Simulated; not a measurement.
The cell comes from COD entry 1523760, which wasn't checked; take it as a given geometry. The listed cell was then made from it by scaling, straining or moving an atom.

An input for GaNi: DFT, PBE, PAW with the program's default frozen-core files, scalar-relativistic.

```yaml
crystal:
  lattice:
    - [2.84271, 0.0, 0.0]
    - [0.0, 2.84271, 0.0]
    - [0.0, 0.0, 2.886]
  atoms:
    - { symbol: Ga, position: [0.0, 0.0, 0.0] }
    - { symbol: Ni, position: [0.5, 0.5, 0.5], spin: 1.5 }
magnetization:
  spin_polarized: true
kpoints:
  mp_grid: { grid: [11, 11, 11] }
scf:
  occupations: { method: fermi_dirac, width: 0.05 }
hamiltonian:
  xc: pbe
  pseudopotentials: { kind: paw }
output:
  forces: true
  stress: true
  eigenvalues: true
  efg: { contact_densities: true }
```

Set-up and iterations as logged by the program (the results part is left out, to be predicted):

```
Engine: dft
Pseudopotentials: kind: paw
Pseudopotential: Ga, paw, valence charge 13, recommended cutoff 420 eV (normal)
Pseudopotential: Ni, paw, valence charge 18, recommended cutoff 420 eV (normal)
Functional definition: PBE
  parameter kappa = 0.804
  parameter beta = 0.06672455060314922
  exchange = pbe_x(kappa = kappa, mu = beta*pi^2/3)
  correlation = pbe_c(beta = beta)
Crystal: 2 atoms, lattice volume = 23.322 Å³
Basis set: ecut = 420 eV, 461 PW (Γ), exchange–correlation on 40×40×40 points (8 copies of the dense FFT grid, shifted against one another)
Bands: 21, of which v1, the nominal top of the filled ones, is band 16 counted from 1 (15 counted from 0)
Symmetry: 16 space group operations
Space group: P4/mmm (ITA 123), of the structure as read, at distance tolerance 2.9e-5 Å
Magnetic group: BNS 123.339 (UNI 999), of the structure as read, at distance tolerance 2.9e-5 Å
k-points: 126 of 1331
Non-local potential: Ga, projectors of the file, l = 0: 2, l = 1: 2, l = 2: 3, l = 3: 1
Non-local potential: Ni, projectors of the file, l = 0: 3, l = 1: 2, l = 2: 3, l = 3: 1
PAW form: soft (Blöchl's): semilocal exchange-correlation on the pseudo side does not see the compensation charge
PAW one-centre angular grid: Ga, 590 points (default); XC on 64 Gauss nodes
PAW one-centre angular grid: Ni, 590 points (default); XC on 64 Gauss nodes
Initial density: superposition of atomic densities (chi_scale 0.1, normalization cell)
Starting moments: Σ|m| = 1.5 μB on 1 of 2 sites
Initial wavefunctions: pseudopotential atomic-orbital guess
Functional: x = pbe(κ = 0.804, μ = 0.2195149727645171), c = pbe(β = 0.06672455060314922)
iter 1 solved again at ethr=1.28e-3 eV; its pass at ethr=3.10e-3 eV (dr2=3.98e-1 eV) is discarded
SCF iter   1: F=—  HF=-9621.721208 eV  |F-HF|=—  |Δ(HF+E_count)|=         —  Δρ=1.25e-1 (↑1.25e-1 ↓1.14e-1)  dr2=3.97e-1  dr2_m=2.96e0  β_m=0.30  ethr=1.28e-3  ⟨swp⟩=1.0  Hψ=29483  notcnv=0
Mixer restart at iter 1: flushing history
SCF iter   2: F=—  HF=-9622.100476 eV  |F-HF|=—  |Δ(HF+E_count)|=   3.79e-1  Δρ=1.16e-1 (↑7.89e-2 ↓1.16e-1)  dr2=5.74e-1  dr2_m=1.98e0  β_m=0.65  ethr=1.28e-3  ⟨swp⟩=2.5  Hψ=7987  notcnv=0
SCF iter   3: F=—  HF=-9624.807228 eV  |F-HF|=—  |Δ(HF+E_count)|=    2.71e0  Δρ=1.22e-1 (↑1.22e-1 ↓7.50e-2)  dr2=5.78e0  dr2_m=1.26e-1  β_m=0.51  ethr=1.28e-3  ⟨swp⟩=4.3  Hψ=14309  notcnv=0  defer=78
SCF iter   4: F=—  HF=-9623.423477 eV  |F-HF|=—  |Δ(HF+E_count)|=    1.38e0  Δρ=2.05e-2 (↑2.05e-2 ↓1.19e-2)  dr2=3.27e-2  dr2_m=5.13e-2  β_m=0.45  ethr=1.28e-3  ⟨swp⟩=3.0  Hψ=13336  notcnv=0  defer=254
SCF iter   5: F=—  HF=-9623.405587 eV  |F-HF|=—  |Δ(HF+E_count)|=   1.79e-2  Δρ=6.61e-3 (↑6.61e-3 ↓1.61e-3)  dr2=8.81e-3  dr2_m=2.58e-3  β_m=0.62  ethr=1.05e-4  ⟨swp⟩=2.0  Hψ=11130  notcnv=0  defer=270
SCF iter   6: F=—  HF=-9623.402783 eV  |F-HF|=—  |Δ(HF+E_count)|=   2.80e-3  Δρ=5.57e-3 (↑9.75e-4 ↓5.57e-3)  dr2=3.71e-3  dr2_m=2.13e-3  β_m=0.72  ethr=2.84e-5  ⟨swp⟩=2.4  Hψ=6952  notcnv=0  defer=270
SCF iter   7: F=—  HF=-9623.404263 eV  |F-HF|=—  |Δ(HF+E_count)|=   1.48e-3  Δρ=1.49e-4 (↑1.30e-4 ↓1.49e-4)  dr2=4.60e-6  dr2_m=2.18e-6  β_m=0.78  ethr=1.20e-5  ⟨swp⟩=2.0  Hψ=7631  notcnv=0  defer=270
SCF iter   8: F=—  HF=-9623.404258 eV  |F-HF|=—  |Δ(HF+E_count)|=   4.75e-6  Δρ=1.06e-4 (↑1.06e-4 ↓1.98e-5)  dr2=2.13e-6  dr2_m=5.92e-7  β_m=0.88  ethr=1.48e-8  ⟨swp⟩=2.0  Hψ=9134  notcnv=0  defer=270
SCF iter   9: F=—  HF=-9623.404259 eV  |F-HF|=—  |Δ(HF+E_count)|=   4.10e-7  Δρ=3.01e-5 (↑3.01e-5 ↓1.04e-5)  dr2=2.41e-7  dr2_m=2.51e-8  β_m=0.94  ethr=6.86e-9  ⟨swp⟩=1.6  Hψ=5825  notcnv=0  defer=270
SCF iter  10: F=—  HF=-9623.404259 eV  |F-HF|=—  |Δ(HF+E_count)|=  6.91e-11  Δρ=4.49e-6 (↑4.12e-6 ↓4.49e-6)  dr2=1.23e-8  dr2_m=4.94e-11  β_m=0.97  ethr=7.77e-10  ⟨swp⟩=1.7  Hψ=5983  notcnv=0  defer=270
SCF iter  11: F=-9623.404259 eV  HF=-9623.404259 eV  |F-HF|=1.60e-10  |Δ(HF+E_count)|=  1.36e-10  Δρ=5.98e-7 (↑4.21e-7 ↓5.98e-7)  dr2=1.81e-10  dr2_m=3.52e-12  ethr=3.97e-11  ⟨swp⟩=6.9  Hψ=20957  notcnv=0
```

Question: What pressure will this run report?

Answer: 11.29 GPa (positive in compression).

Question: What moment will the cell end with?

Answer: 0.00 μB.

Cost: the run behind this (2 atoms in its input) took 11 s (wall time) on one thread (processor not recorded). The program was a development build.
